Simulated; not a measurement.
## SbI3: consecutive steps of a trajectory

The calculation used DFT PBEsol, scalar-relativistic, plane waves, PAW. The runs took a 420 eV cutoff, a shifted (0.5, 0.0, 0.0 steps) 2×1×1 mesh and Fermi–Dirac smearing (0.039 eV). The mesh is coarse. No spin polarisation.

16 atoms, starting at 1.01 times the perfect crystal's volume (space group R-3, the cell as given, not relaxed at this level); Nosé–Hoover thermostat at 450 K, fixed cell; 36 steps of 3 fs. The run is short and not equilibrated.

Positions in Å, velocities in 0.01 Å/fs, forces in eV/Å; dE is the potential energy from the first frame shown.

```xyz
16
Lattice="-3.7524 -6.4994 0.0000 3.7524 -2.1665 -6.9898 7.5049 -4.3329 6.9898" Properties=species:S:1:pos:R:3:v100:R:3:forces:R:3 pbc="T T T" time_fs=36.00 dE_eV=0.0000 T_K=446
Sb    3.7803   -6.3972    3.7992    0.0360    0.2409   -0.0502   -0.3873   -0.4157    0.0361
Sb    3.7166   -2.1483   -3.1653   -0.0950    0.0570   -0.0029    0.0415    0.0335   -0.1800
Sb    3.8082   -6.4264   -3.8532    0.1525    0.1823   -0.0478   -0.0227   -0.1694    0.4479
Sb    7.5577   -4.4269    3.1613    0.1333   -0.2229    0.0310   -0.1443    0.4040    0.5388
I     1.3551   -6.4734   -5.3049    0.1956   -0.0433    0.0007    0.0238   -0.0320    0.0253
I     5.0277   -4.3013    1.7470   -0.0257   -0.0304    0.1743    0.0342   -0.0551    0.0340
I     8.7238   -6.5046    1.6392    0.0863   -0.0360   -0.1192    0.2283    0.0264    0.0572
I     1.2635   -6.4083    1.6647    0.1995    0.2483   -0.0380    0.1149    0.1921    0.1609
I     4.9847   -8.7184    1.7212   -0.1115    0.0343    0.1255   -0.1196    0.2572    0.2211
I     1.3377   -2.1109    1.7356    0.1813    0.3203    0.1658   -0.1206    0.1071    0.2238
I     6.2227   -6.5372    5.2570    0.0006    0.0086   -0.1314   -0.0946    0.0062    0.0066
I     2.4154   -8.6932   -1.6937   -0.1591    0.0471   -0.0374   -0.1613    0.1099   -0.1403
I    -1.2893   -6.4662   -1.7070   -0.2602    0.0816   -0.0862    0.0054   -0.3501   -0.2235
I     6.1714   -6.5750   -1.5546   -0.3739   -0.2168    0.3197    0.0959   -0.3163   -0.4217
I     2.4639   -4.3465   -1.7333   -0.0415   -0.1907   -0.1664    0.1481    0.0279   -0.2909
I     6.2559  -10.9529   -1.7156    0.0911   -0.4700   -0.1404    0.3583    0.1743   -0.4955
16
Lattice="-3.7524 -6.4994 0.0000 3.7524 -2.1665 -6.9898 7.5049 -4.3329 6.9898" Properties=species:S:1:pos:R:3:v100:R:3:forces:R:3 pbc="T T T" time_fs=39.00 dE_eV=0.0028 T_K=445
Sb    3.7813   -6.3901    3.7977    0.0266    0.2308   -0.0492   -0.4026   -0.4365    0.0410
Sb    3.7138   -2.1466   -3.1655   -0.0940    0.0577   -0.0072    0.0422    0.0277   -0.1871
Sb    3.8128   -6.4210   -3.8545    0.1519    0.1783   -0.0370   -0.0236   -0.1714    0.4618
Sb    7.5617   -4.4335    3.1624    0.1297   -0.2129    0.0439   -0.1562    0.4318    0.5514
I     1.3610   -6.4748   -5.3049    0.1959   -0.0440    0.0012    0.0080   -0.0332    0.0151
I     5.0269   -4.3022    1.7523   -0.0250   -0.0317    0.1750    0.0206   -0.0552    0.0229
I     8.7264   -6.5056    1.6357    0.0916   -0.0355   -0.1181    0.2372    0.0105    0.0440
I     1.2695   -6.4008    1.6636    0.2021    0.2525   -0.0344    0.1163    0.1802    0.1501
I     4.9813   -8.7172    1.7250   -0.1142    0.0402    0.1305   -0.1192    0.2601    0.2149
I     1.3431   -2.1013    1.7407    0.1785    0.3226    0.1709   -0.1209    0.0975    0.2182
I     6.2227   -6.5369    5.2530   -0.0015    0.0087   -0.1311   -0.0842    0.0027    0.0221
I     2.4106   -8.6917   -1.6949   -0.1627    0.0497   -0.0405   -0.1509    0.1153   -0.1319
I    -1.2971   -6.4639   -1.7096   -0.2599    0.0737   -0.0911    0.0144   -0.3480   -0.2131
I     6.1602   -6.5816   -1.5451   -0.3715   -0.2239    0.3100    0.1090   -0.3141   -0.4308
I     2.4627   -4.3522   -1.7384   -0.0382   -0.1899   -0.1729    0.1474    0.0443   -0.2862
I     6.2587  -10.9670   -1.7200    0.0993   -0.4658   -0.1517    0.3624    0.1884   -0.4924
16
Lattice="-3.7524 -6.4994 0.0000 3.7524 -2.1665 -6.9898 7.5049 -4.3329 6.9898" Properties=species:S:1:pos:R:3:v100:R:3:forces:R:3 pbc="T T T" time_fs=42.00 dE_eV=0.0053 T_K=443
Sb    3.7819   -6.3834    3.7963    0.0169    0.2201   -0.0482   -0.4153   -0.4554    0.0438
Sb    3.7110   -2.1449   -3.1658   -0.0930    0.0583   -0.0118    0.0423    0.0214   -0.1962
Sb    3.8174   -6.4157   -3.8554    0.1513    0.1742   -0.0259   -0.0247   -0.1722    0.4743
Sb    7.5655   -4.4397    3.1639    0.1259   -0.2024    0.0571   -0.1678    0.4569    0.5608
I     1.3669   -6.4761   -5.3048    0.1959   -0.0448    0.0014   -0.0074   -0.0346    0.0053
I     5.0262   -4.3032    1.7575   -0.0247   -0.0329    0.1753    0.0073   -0.0552    0.0119
I     8.7293   -6.5067    1.6321    0.0971   -0.0355   -0.1172    0.2454   -0.0036    0.0320
I     1.2756   -6.3931    1.6626    0.2047    0.2565   -0.0311    0.1175    0.1678    0.1390
I     4.9778   -8.7159    1.7290   -0.1169    0.0461    0.1353   -0.1188    0.2625    0.2087
I     1.3484   -2.0916    1.7459    0.1757    0.3247    0.1758   -0.1212    0.0873    0.2127
I     6.2227   -6.5367    5.2491   -0.0033    0.0088   -0.1304   -0.0740   -0.0011    0.0376
I     2.4056   -8.6902   -1.6962   -0.1660    0.0524   -0.0434   -0.1392    0.1204   -0.1223
I    -1.3049   -6.4618   -1.7125   -0.2595    0.0658   -0.0959    0.0236   -0.3448   -0.2013
I     6.1491   -6.5884   -1.5360   -0.3689   -0.2310    0.3001    0.1216   -0.3111   -0.4387
I     2.4616   -4.3579   -1.7436   -0.0348   -0.1887   -0.1794    0.1462    0.0604   -0.2805
I     6.2618  -10.9809   -1.7247    0.1076   -0.4614   -0.1629    0.3646    0.2012   -0.4869
16
Lattice="-3.7524 -6.4994 0.0000 3.7524 -2.1665 -6.9898 7.5049 -4.3329 6.9898" Properties=species:S:1:pos:R:3:v100:R:3:forces:R:3 pbc="T T T" time_fs=45.00 dE_eV=0.0074 T_K=442
Sb    3.7823   -6.3769    3.7948    0.0069    0.2091   -0.0472   -0.4254   -0.4725    0.0447
Sb    3.7082   -2.1431   -3.1662   -0.0920    0.0587   -0.0166    0.0418    0.0146   -0.2072
Sb    3.8219   -6.4105   -3.8560    0.1507    0.1701   -0.0145   -0.0260   -0.1718    0.4855
Sb    7.5692   -4.4456    3.1658    0.1217   -0.1912    0.0705   -0.1791    0.4791    0.5665
I     1.3727   -6.4774   -5.3048    0.1956   -0.0456    0.0014   -0.0223   -0.0362   -0.0040
I     5.0254   -4.3042    1.7628   -0.0247   -0.0342    0.1755   -0.0058   -0.0551    0.0009
I     8.7323   -6.5078    1.6286    0.1028   -0.0357   -0.1166    0.2527   -0.0158    0.0214
I     1.2818   -6.3854    1.6617    0.2074    0.2602   -0.0281    0.1187    0.1548    0.1275
I     4.9743   -8.7145    1.7331   -0.1196    0.0521    0.1400   -0.1185    0.2645    0.2025
I     1.3536   -2.0818    1.7512    0.1729    0.3265    0.1806   -0.1217    0.0765    0.2072
I     6.2225   -6.5364    5.2452   -0.0049    0.0087   -0.1294   -0.0640   -0.0050    0.0531
I     2.4006   -8.6886   -1.6975   -0.1690    0.0552   -0.0461   -0.1264    0.1255   -0.1117
I    -1.3127   -6.4599   -1.7154   -0.2588    0.0579   -0.1003    0.0332   -0.3403   -0.1880
I     6.1381   -6.5955   -1.5271   -0.3659   -0.2381    0.2900    0.1335   -0.3072   -0.4455
I     2.4606   -4.3636   -1.7491   -0.0315   -0.1871   -0.1857    0.1444    0.0761   -0.2740
I     6.2652  -10.9947   -1.7297    0.1159   -0.4566   -0.1739    0.3649    0.2128   -0.4790
16
Lattice="-3.7524 -6.4994 0.0000 3.7524 -2.1665 -6.9898 7.5049 -4.3329 6.9898" Properties=species:S:1:pos:R:3:v100:R:3:forces:R:3 pbc="T T T" time_fs=48.00 dE_eV=0.0090 T_K=441
Sb    3.7823   -6.3708    3.7934   -0.0033    0.1977   -0.0461   -0.4328   -0.4880    0.0438
Sb    3.7054   -2.1414   -3.1668   -0.0910    0.0589   -0.0217    0.0407    0.0074   -0.2200
Sb    3.8264   -6.4055   -3.8563    0.1501    0.1660   -0.0028   -0.0275   -0.1703    0.4951
Sb    7.5728   -4.4512    3.1681    0.1173   -0.1796    0.0840   -0.1901    0.4981    0.5685
I     1.3786   -6.4788   -5.3048    0.1949   -0.0464    0.0012   -0.0368   -0.0380   -0.0128
I     5.0247   -4.3053    1.7680   -0.0250   -0.0354    0.1754   -0.0187   -0.0549   -0.0098
I     8.7354   -6.5088    1.6252    0.1086   -0.0362   -0.1162    0.2591   -0.0258    0.0124
I     1.2881   -6.3775    1.6609    0.2101    0.2635   -0.0253    0.1198    0.1414    0.1157
I     4.9707   -8.7128    1.7374   -0.1223    0.0582    0.1446   -0.1182    0.2662    0.1964
I     1.3588   -2.0720    1.7567    0.1702    0.3281    0.1852   -0.1224    0.0650    0.2019
I     6.2224   -6.5361    5.2413   -0.0062    0.0085   -0.1280   -0.0543   -0.0092    0.0685
I     2.3955   -8.6869   -1.6989   -0.1717    0.0581   -0.0485   -0.1125    0.1304   -0.1001
I    -1.3205   -6.4583   -1.7185   -0.2580    0.0502   -0.1044    0.0432   -0.3347   -0.1733
I     6.1272   -6.6027   -1.5186   -0.3627   -0.2450    0.2797    0.1448   -0.3025   -0.4511
I     2.4597   -4.3692   -1.7548   -0.0282   -0.1852   -0.1919    0.1421    0.0914   -0.2665
I     6.2688  -11.0083   -1.7351    0.1242   -0.4517   -0.1847    0.3634    0.2236   -0.4688
16
Lattice="-3.7524 -6.4994 0.0000 3.7524 -2.1665 -6.9898 7.5049 -4.3329 6.9898" Properties=species:S:1:pos:R:3:v100:R:3:forces:R:3 pbc="T T T" time_fs=51.00 dE_eV=0.0101 T_K=441
Sb    3.7821   -6.3651    3.7921   -0.0137    0.1859   -0.0451   -0.4376   -0.5020    0.0413
Sb    3.7027   -2.1396   -3.1675   -0.0901    0.0590   -0.0271    0.0390   -0.0001   -0.2347
Sb    3.8309   -6.4006   -3.8562    0.1494    0.1620    0.0090   -0.0292   -0.1678    0.5033
Sb    7.5763   -4.4564    3.1708    0.1127   -0.1676    0.0975   -0.2006    0.5139    0.5666
I     1.3844   -6.4802   -5.3047    0.1939   -0.0473    0.0008   -0.0508   -0.0399   -0.0210
I     5.0239   -4.3063    1.7733   -0.0256   -0.0367    0.1750   -0.0313   -0.0547   -0.0203
I     8.7388   -6.5099    1.6217    0.1146   -0.0368   -0.1160    0.2646   -0.0337    0.0049
I     1.2944   -6.3696    1.6602    0.2129    0.2666   -0.0228    0.1207    0.1276    0.1036
I     4.9670   -8.7110    1.7418   -0.1250    0.0643    0.1490   -0.1178    0.2675    0.1903
I     1.3638   -2.0621    1.7623    0.1674    0.3295    0.1898   -0.1231    0.0528    0.1966
I     6.2222   -6.5359    5.2375   -0.0073    0.0083   -0.1263   -0.0449   -0.0135    0.0838
I     2.3903   -8.6851   -1.7004   -0.1741    0.0611   -0.0506   -0.0975    0.1351   -0.0874
I    -1.3282   -6.4569   -1.7217   -0.2569    0.0427   -0.1082    0.0536   -0.3280   -0.1570
I     6.1163   -6.6102   -1.5103   -0.3593   -0.2519    0.2694    0.1555   -0.2970   -0.4555
I     2.4589   -4.3747   -1.7606   -0.0250   -0.1829   -0.1979    0.1392    0.1064   -0.2581
I     6.2726  -11.0218   -1.7408    0.1325   -0.4464   -0.1952    0.3602    0.2337   -0.4563
16
Lattice="-3.7524 -6.4994 0.0000 3.7524 -2.1665 -6.9898 7.5049 -4.3329 6.9898" Properties=species:S:1:pos:R:3:v100:R:3:forces:R:3 pbc="T T T" time_fs=54.00 dE_eV=0.0106 T_K=440
Sb    3.7815   -6.3597    3.7907   -0.0241    0.1738   -0.0442   -0.4397   -0.5145    0.0372
Sb    3.7000   -2.1378   -3.1684   -0.0892    0.0589   -0.0328    0.0368   -0.0079   -0.2510
Sb    3.8354   -6.3958   -3.8557    0.1487    0.1580    0.0211   -0.0314   -0.1645    0.5097
Sb    7.5796   -4.4612    3.1740    0.1078   -0.1552    0.1109   -0.2106    0.5261    0.5607
I     1.3902   -6.4817   -5.3047    0.1926   -0.0483    0.0003   -0.0640   -0.0420   -0.0286
I     5.0232   -4.3075    1.7785   -0.0264   -0.0379    0.1745   -0.0437   -0.0546   -0.0306
I     8.7423   -6.5110    1.6182    0.1207   -0.0377   -0.1160    0.2691   -0.0394   -0.0009
I     1.3008   -6.3615    1.6596    0.2156    0.2694   -0.0206    0.1214    0.1135    0.0913
I     4.9632   -8.7090    1.7464   -0.1277    0.0704    0.1532   -0.1174    0.2685    0.1842
I     1.3688   -2.0522    1.7681    0.1645    0.3305    0.1942   -0.1239    0.0399    0.1915
I     6.2219   -6.5356    5.2338   -0.0083    0.0079   -0.1242   -0.0360   -0.0180    0.0988
I     2.3851   -8.6832   -1.7020   -0.1761    0.0643   -0.0525   -0.0815    0.1398   -0.0739
I    -1.3359   -6.4557   -1.7250   -0.2555    0.0353   -0.1116    0.0646   -0.3202   -0.1393
I     6.1056   -6.6178   -1.5024   -0.3557   -0.2586    0.2590    0.1655   -0.2909   -0.4586
I     2.4582   -4.3801   -1.7667   -0.0219   -0.1803   -0.2036    0.1356    0.1209   -0.2488
I     6.2767  -11.0351   -1.7468    0.1407   -0.4410   -0.2055    0.3552    0.2433   -0.4417
```

Q: What is the next frame?

A:
```xyz
16
Lattice="-3.7524 -6.4994 0.0000 3.7524 -2.1665 -6.9898 7.5049 -4.3329 6.9898" Properties=species:S:1:pos:R:3:v100:R:3:forces:R:3 pbc="T T T" time_fs=57.00 dE_eV=0.0107 T_K=440
Sb    3.7806   -6.3546    3.7894   -0.0345    0.1615   -0.0434   -0.4392   -0.5257    0.0316
Sb    3.6974   -2.1361   -3.1695   -0.0883    0.0587   -0.0390    0.0341   -0.0159   -0.2689
Sb    3.8398   -6.3911   -3.8549    0.1479    0.1542    0.0333   -0.0339   -0.1604    0.5145
Sb    7.5828   -4.4657    3.1775    0.1027   -0.1426    0.1241   -0.2203    0.5347    0.5506
I     1.3960   -6.4831   -5.3047    0.1910   -0.0492   -0.0005   -0.0766   -0.0443   -0.0355
I     5.0224   -4.3086    1.7838   -0.0276   -0.0392    0.1736   -0.0559   -0.0545   -0.0406
I     8.7460   -6.5122    1.6147    0.1268   -0.0386   -0.1160    0.2727   -0.0429   -0.0051
I     1.3073   -6.3534    1.6590    0.2184    0.2718   -0.0187    0.1219    0.0992    0.0788
I     4.9593   -8.7068    1.7510   -0.1303    0.0765    0.1574   -0.1170    0.2693    0.1780
I     1.3737   -2.0423    1.7740    0.1617    0.3313    0.1985   -0.1247    0.0264    0.1864
I     6.2217   -6.5354    5.2301   -0.0090    0.0074   -0.1218   -0.0275   -0.0226    0.1136
I     2.3797   -8.6813   -1.7036   -0.1778    0.0675   -0.0540   -0.0646    0.1443   -0.0594
I    -1.3435   -6.4548   -1.7284   -0.2539    0.0281   -0.1145    0.0762   -0.3113   -0.1201
I     6.0950   -6.6257   -1.4948   -0.3518   -0.2651    0.2485    0.1748   -0.2840   -0.4604
I     2.4576   -4.3855   -1.7728   -0.0188   -0.1774   -0.2092    0.1315    0.1351   -0.2386
I     6.2811  -11.0482   -1.7531    0.1487   -0.4354   -0.2154    0.3485    0.2527   -0.4249
```

Wall-clock times with 16 atoms in the input: PBEsol single point, 3.3 s; PBEsol dynamics run, 71 s. They ran on 4 threads (processor not recorded). Launch command: `dft run input.yaml --threads 4 --pin off --max-ram 5120MiB --backend cpu --events-out ev --progress --plain --runs-dir out`. The times give a sense of scale, and aren't a controlled comparison. The program was a development build.
